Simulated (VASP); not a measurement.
# RbCl (Pm-3m) in VASP: notebook

The runs below take RbCl through single point, relaxation of cell and atoms, with PBEsol.

Program: VASP 6.6.1. These are calculated values, not measurements. Logs are shortened: lines on timing, memory, paths and dates and some standing lists are left out, and cuts for length are marked.

### Step 1. The crystal as given

It takes space group Pm-3m (No. 221, cubic). The conventional cell has a = 3.885 Å, b = 3.885 Å, c = 3.885 Å, α = 90.00°, β = 90.00°, γ = 90.00°. Rb (site symmetry m-3m) has 8 Cl at 3.36 Å as nearest neighbours. Around Cl (site symmetry m-3m) lie 8 Rb at 3.36 Å.

Measurements of this composition are mostly on another form, of space group No. 225.

### Step 2. Single point, PBEsol

INCAR reads:

```
PREC = Accurate
ENCUT = 520
EDIFF = 1E-6
ISMEAR = 0
SIGMA = 0.05
LREAL = False
LASPH = True
NELM = 100
ALGO = Normal
ISIF = 2
LWAVE = False
LCHARG = True
GGA = PS
LELF = True
LVHAR = True
NBANDS = 15
```

KPOINTS reads:

```
regular mesh
0
Gamma
  6 6 6
```

POSCAR reads:

```
RbCl
1.0
    3.8848681765      0.0000000000      0.0000000000
    0.0000000000      3.8848681765      0.0000000000
    0.0000000000      0.0000000000      3.8848681765
Rb Cl
1 1
Direct
    0.0000000000      0.0000000000      0.0000000000
    0.5000000000      0.5000000000      0.5000000000
```

Potentials or basis: VASP PAW PBE potentials, release 64 (Rb_sv, Cl).

Started as:

```
> cat potpaw_PBE.64/Rb_sv/POTCAR potpaw_PBE.64/Cl/POTCAR > POTCAR
> mpirun -np 1 vasp_std > vasp.out
```

OUTCAR:

```text
PREC = Accurate
   ENCUT = 520
   EDIFF = 1E-6
   ISMEAR = 0
   LREAL = False
   LASPH = True
   NELM = 100
   ISIF = 2
   GGA = PS

 ion  position               nearest neighbor table
   1  0.000  0.000  0.000-   2 3.36   2 3.36   2 3.36   2 3.36   2 3.36   2 3.36   2 3.36   2 3.36

   2  0.500  0.500  0.500-   1 3.36   1 3.36   1 3.36   1 3.36   1 3.36   1 3.36   1 3.36   1 3.36

  LATTYP: Found a simple cubic cell.
 ALAT       =     3.8848681765

  Lattice vectors:

 A1 = (   3.8848681765,   0.0000000000,   0.0000000000)
 A2 = (   0.0000000000,   3.8848681765,   0.0000000000)
 A3 = (   0.0000000000,   0.0000000000,   3.8848681765)

Analysis of symmetry for initial positions (statically):
=====================================================================
 Subroutine PRICEL returns:
 Original cell was already a primitive cell.

 Routine SETGRP: Setting up the symmetry group for a
 simple cubic supercell.

 Subroutine GETGRP returns: Found 48 space group operations
 (whereof 48 operations were pure point group operations)
 out of a pool of 48 trial point group operations.

The static configuration has the point symmetry O_h .

Analysis of symmetry for dynamics (positions and initial velocities):
=====================================================================
 Subroutine PRICEL returns:
 Original cell was already a primitive cell.

 Routine SETGRP: Setting up the symmetry group for a
 simple cubic supercell.

 Subroutine GETGRP returns: Found 48 space group operations
 (whereof 48 operations were pure point group operations)
 out of a pool of 48 trial point group operations.

The dynamic configuration has the point symmetry O_h .

 Subroutine INISYM returns: Found 48 space group operations
 (whereof 48 operations are pure point group operations),
 and found     1 'primitive' translations

----------------------------------------------------------------------------------------

                                     Primitive cell

  volume of cell :      58.6312

  direct lattice vectors                    reciprocal lattice vectors
     3.884868176  0.000000000  0.000000000     0.257408992  0.000000000  0.000000000
     0.000000000  3.884868176  0.000000000     0.000000000  0.257408992  0.000000000
     0.000000000  0.000000000  3.884868176     0.000000000  0.000000000  0.257408992

  length of vectors
     3.884868176  3.884868176  3.884868176     0.257408992  0.257408992  0.257408992

  position of ions in fractional coordinates (direct lattice)
     0.000000000  0.000000000  0.000000000
     0.500000000  0.500000000  0.500000000

  ion indices of the primitive-cell ions
   primitive index   ion index
                 1           1
                 2           2

----------------------------------------------------------------------------------------

 KPOINTS: regular mesh

Automatic generation of k-mesh.
 Grid dimensions read from file:
 generate k-points for:    6    6    6

 Generating k-lattice:

  Cartesian coordinates                     Fractional coordinates (reciprocal lattice)
     0.042901499  0.000000000  0.000000000     0.166666667  0.000000000  0.000000000
     0.000000000  0.042901499  0.000000000     0.000000000  0.166666667  0.000000000
     0.000000000  0.000000000  0.042901499     0.000000000  0.000000000  0.166666667

  Length of vectors
     0.042901499  0.042901499  0.042901499

  Shift w.r.t. Gamma in fractional coordinates (k-lattice)
     0.000000000  0.000000000  0.000000000

 Subroutine IBZKPT returns following result:
 ===========================================

 Found     20 irreducible k-points:

 Following reciprocal coordinates:
            Coordinates               Weight
  0.000000  0.000000  0.000000      1.000000
  0.166667  0.000000  0.000000      6.000000
  0.333333  0.000000  0.000000      6.000000
  0.500000  0.000000  0.000000      3.000000
  0.166667  0.166667  0.000000     12.000000
  0.333333  0.166667  0.000000     24.000000
[... 12 lines left out ...]
  0.500000  0.500000  0.333333      6.000000
  0.500000  0.500000  0.500000      1.000000
   k-points           NKPTS =     20   k-points in BZ     NKDIM =     20   number of bands    NBANDS=     15
   number of dos      NEDOS =    301   number of ions     NIONS =      2
   total plane-waves  NPLWV =  27000
   dimension x,y,z NGX =    30 NGY =   30 NGZ =   30
   dimension x,y,z NGXF=    60 NGYF=   60 NGZF=   60
   ions per type =               1   1
   NGX,Y,Z   is equivalent  to a cutoff of  12.84, 12.84, 12.84 a.u.
   NGXF,Y,Z  is equivalent  to a cutoff of  25.68, 25.68, 25.68 a.u.
 SYSTEM =  unknown system
   PREC   = accura    normal or accurate (medium, high low for compatibility)
   ISTART =      0    job   : 0-new  1-cont  2-samecut
   ICHARG =      2    charge: 1-file 2-atom 10-const
   ISPIN  =      1    spin polarized calculation?
   LNONCOLLINEAR =      F non collinear calculations
   LSORBIT =      F    spin-orbit coupling
   LASPH  =      T    aspherical Exc in radial PAW
   ENCUT  =  520.0 eV  38.22 Ry    6.18 a.u.   7.22  7.22  7.22*2*pi/ulx,y,z
   NELM   =    100;   NELMIN=  2; NELMDL= -5     # of ELM steps
   EDIFF  = 0.1E-05   stopping-criterion for ELM
   LREAL  =      F    real-space projection
   EDIFFG = 0.1E-04   stopping-criterion for IOM
   NSW    =      0    number of steps for IOM
   IBRION =     -1    ionic relax: 0-MD 1-quasi-New 2-CG
   NFREE  =      0    steps in history (QN), initial steepest desc. (CG)
   ISIF   =      2    stress and relaxation
   ISYM   =      2    0-nonsym 1-usesym 2-fastsym
   POTIM  = 0.5000    time-step for ionic-motion
   TEBEG  =    0.0;   TEEND  =   0.0 temperature during run
   PSTRESS=    0.0 pullay stress
   NELECT =      16.0000    total number of electrons
   NUPDOWN=      -1.0000    fix difference up-down
   EMIN   =  10.00;   EMAX   =-10.00  energy-range for DOS
   EFERMI =   0.00;   METHOD = LEGACY
   ISMEAR =     0;   SIGMA  =   0.05  broadening in eV -4-tet -1-fermi 0-gaus
   EFERMI_NEDOS =   21; number of points for ismear=-14 and -15
   IALGO  =     38    algorithm
   IMIX   =      4    mixing-type and parameters
     AMIX     =   0.40;   BMIX     =  1.00
     AMIX_MAG =   1.60;   BMIX_MAG =  1.00
  volume/ion in A,a.u.               =      29.32       197.83
  Fermi-wavevector in a.u.,A,eV,Ry     =   1.061871  2.006646 15.341529  1.127571
  Thomas-Fermi vector in A             =   2.197302
   LORBIT       =      0    0 simple, 1 ext, 2 COOP (PROOUT), +10 PAW based schemes
   GGA     = PS    functional components
   LHFCALC =     F    Hartree Fock is set to
   AEXX    =    0.0000 exact exchange contribution
   IVDW    =     0    specifies the selected vdW correction
   LEPSILON=     F    determine dielectric tensor
   LRPA    =     F    only Hartree local field effects (RPA)
 non-spin polarized calculation
 Gauss-broadening in eV      SIGMA  =   0.05
  energy-cutoff  :      520.00
  volume of cell :       58.63
 maximum number of plane-waves:      1596
 NGX is ok and might be reduce to    30
   NGX = 15   NGY = 15   NGZ = 15

 number of electron      16.0000000 magnetization

 Free energy of the ion-electron system (eV)
  ---------------------------------------------------
  ext. energy  EPLUGINS =         0.00000000
  ---------------------------------------------------
  free energy    TOTEN  =        -6.82639411 eV

  energy without entropy =       -6.82639411  energy(sigma->0) =       -6.82639411

 E-fermi :  -0.3853     XC(G=0):  -8.5438

 val. band max:       -0.6397831515   @ k =   0.5000   0.5000   0.0000
 cond. band min:       4.3047248697   @ k =   0.0000   0.0000   0.0000
 fundamental gap:      4.9445080212
 Fermi energy:        -0.3853349924

 k-point     1 :       0.0000    0.0000    0.0000
  band No.  band energies     occupation
      1     -25.0634      2.00000
      2     -13.0712      2.00000
      3      -8.9758      2.00000
      4      -8.9758      2.00000
      5      -8.9758      2.00000
      6      -0.7301      2.00000
      7      -0.7301      2.00000
      8      -0.7301      2.00000
      9       4.3047      0.00000
     10       5.4289      0.00000
     11       5.4289      0.00000
     12      10.4368      0.00000
     13      10.4368      0.00000
     14      10.4368      0.00000
     15      13.4128      0.00000

 k-point     2 :       0.1667    0.0000    0.0000
  band No.  band energies     occupation
      1     -25.0526      2.00000
      2     -13.0787      2.00000
      3      -9.0419      2.00000
      4      -8.9552      2.00000
      5      -8.9552      2.00000
      6      -1.2108      2.00000
      7      -0.7629      2.00000
      8      -0.7629      2.00000
      9       4.9905      0.00000
     10       5.6613      0.00000
     11       6.0761      0.00000
     12      10.2596      0.00000
     13      10.2596      0.00000
     14      10.6217      0.00000
     15      12.0180      0.00000

 k-point     3 :       0.3333    0.0000    0.0000
  band No.  band energies     occupation
      1     -25.0309      2.00000
      2     -13.0984      2.00000
      3      -9.1550      2.00000
      4      -8.9135      2.00000
      5      -8.9135      2.00000
      6      -1.9733      2.00000
      7      -0.8314      2.00000
      8      -0.8314      2.00000
      9       6.3007      0.00000
     10       6.4430      0.00000
     11       7.3911      0.00000
     12      10.0839      0.00000
     13      10.1022      0.00000
     14      10.1022      0.00000
     15      11.0912      0.00000
[... 271 lines left out ...]
 k-point    19 :       0.5000    0.5000    0.3333
  band No.  band energies     occupation
      1     -24.9536      2.00000
      2     -12.7554      2.00000
      3      -9.3805      2.00000
      4      -9.3805      2.00000
      5      -9.2213      2.00000
      6      -1.8669      2.00000
      7      -1.8669      2.00000
      8      -1.6972      2.00000
      9       7.7983      0.00000
     10       8.4324      0.00000
     11       8.4998      0.00000
     12       8.4998      0.00000
     13      10.0701      0.00000
     14      10.0701      0.00000
     15      13.0097      0.00000

 k-point    20 :       0.5000    0.5000    0.5000
  band No.  band energies     occupation
      1     -24.9444      2.00000
      2     -12.7212      2.00000
      3      -9.3415      2.00000
      4      -9.3415      2.00000
      5      -9.3415      2.00000
      6      -1.9826      2.00000
      7      -1.9826      2.00000
      8      -1.9826      2.00000
      9       9.0754      0.00000
     10       9.0754      0.00000
     11       9.0754      0.00000
     12       9.2151      0.00000
     13       9.2151      0.00000
     14       9.2151      0.00000
     15      13.0655      0.00000

------------------------ aborting loop because EDIFF is reached ----------------------------------------

  FORCE on cell =-STRESS in cart. coord.  units (eV):
  Direction    XX          YY          ZZ          XY          YZ          ZX
  --------------------------------------------------------------------------------------
  -------------------------------------------------------------------------------------
  Total        0.0257200      0.0257200      0.0257200     -0.0000000     -0.0000000     -0.0000000
  in kB        0.7028346      0.7028346      0.7028346     -0.0000000     -0.0000000     -0.0000000
  external PRESSURE =       0.7028346 kB  Pullay stress =       0.0000000 kB

 VOLUME and BASIS-vectors are now :
 -----------------------------------------------------------------------------
  energy-cutoff  :      520.00
  volume of cell :       58.63
      direct lattice vectors                 reciprocal lattice vectors
     3.884868176  0.000000000  0.000000000     0.257408992  0.000000000  0.000000000
     0.000000000  3.884868176  0.000000000     0.000000000  0.257408992  0.000000000
     0.000000000  0.000000000  3.884868176     0.000000000  0.000000000  0.257408992

 POSITION                                       TOTAL-FORCE (eV/Angst)
 -----------------------------------------------------------------------------------
      0.00000      0.00000      0.00000         0.000000      0.000000      0.000000
      1.94243      1.94243      1.94243         0.000000      0.000000      0.000000
 -----------------------------------------------------------------------------------
    total drift:                                0.000000      0.000000     -0.000000

  FREE ENERGIE OF THE ION-ELECTRON SYSTEM (eV)
  ---------------------------------------------------
  free  energy   TOTEN  =        -6.8263941084 eV

  energy  without entropy=       -6.8263941084  energy(sigma->0) =       -6.82639411
```

Run time: 9.9 s. Hardware: 1 thread of Intel Xeon Platinum 8488C (Sapphire Rapids), shared host; peak memory 0.16 GiB.

Results:

* Free energy: -6.8264 eV
* Pressure: 0.1 GPa
* Band gap on the k mesh: 4.94 eV, indirect (least direct gap 5.03 eV)

Caveat: the PAW data sets were made with another functional, which shifts forces and pressure a little. As with any semilocal functional, this PBEsol gap is likely too small.

### Step 3. Single point, PBEsol

INCAR reads:

```
PREC = Accurate
ENCUT = 520
EDIFF = 1E-6
ISMEAR = 0
SIGMA = 0.02
LREAL = F
LASPH = T
NELM = 100
ALGO = Fast
ISIF = 2
LWAVE = F
LCHARG = T
GGA = PS
LELF = T
LVHAR = T
NBANDS = 15
```

KPOINTS reads:

```
Automatic mesh
0
Gamma
  6 6 6
```

POSCAR is that of step 2.

Potentials or basis: VASP PAW PBE potentials, release 64 (Rb_sv, Cl).

Started as:

```
> cat potpaw_PBE.64/Rb_sv/POTCAR potpaw_PBE.64/Cl/POTCAR > POTCAR
> mpirun -np 1 vasp_std > vasp.out
```

Wall time 12 s (1 thread of Intel Xeon Platinum 8488C (Sapphire Rapids), shared host); peak memory 0.16 GiB.

Results (log left out):

```yaml
Free_energy: -6.8264 eV
Pressure: 0.1 GPa
Band_gap_on_the_k_mesh: 4.94 eV, indirect (least direct gap 5.03 eV)
```

Levels at points of the mesh, in eV from the valence-band top:
| k point | band 4 | band 5 | band 6 | band 7 | band 8 | band 9 | band 10 | band 11 | band 12 | band 13 |
| --- | --- | --- | --- | --- | --- | --- | --- | --- | --- | --- |
| (0.00, 0.00, 0.00) | -8.34 | -8.34 | -0.09 | -0.09 | -0.09 | 4.94 | 6.07 | 6.07 | 11.08 | 11.08 |
| (0.50, 0.00, 0.00) | -8.25 | -8.25 | -1.66 | -0.23 | -0.23 | 7.49 | 8.24 | 8.39 | 9.71 | 10.79 |
| (0.50, 0.50, 0.00) | -8.85 | -8.20 | -0.88 | -0.88 | 0.00 | 6.09 | 6.84 | 8.82 | 8.82 | 12.01 |
| (0.50, 0.50, 0.50) | -8.70 | -8.70 | -1.34 | -1.34 | -1.34 | 9.71 | 9.71 | 9.71 | 9.85 | 9.85 |

Caveat: the PAW data sets were made with another functional, which shifts forces and pressure a little.

(Part 1 of 2 ends here.)
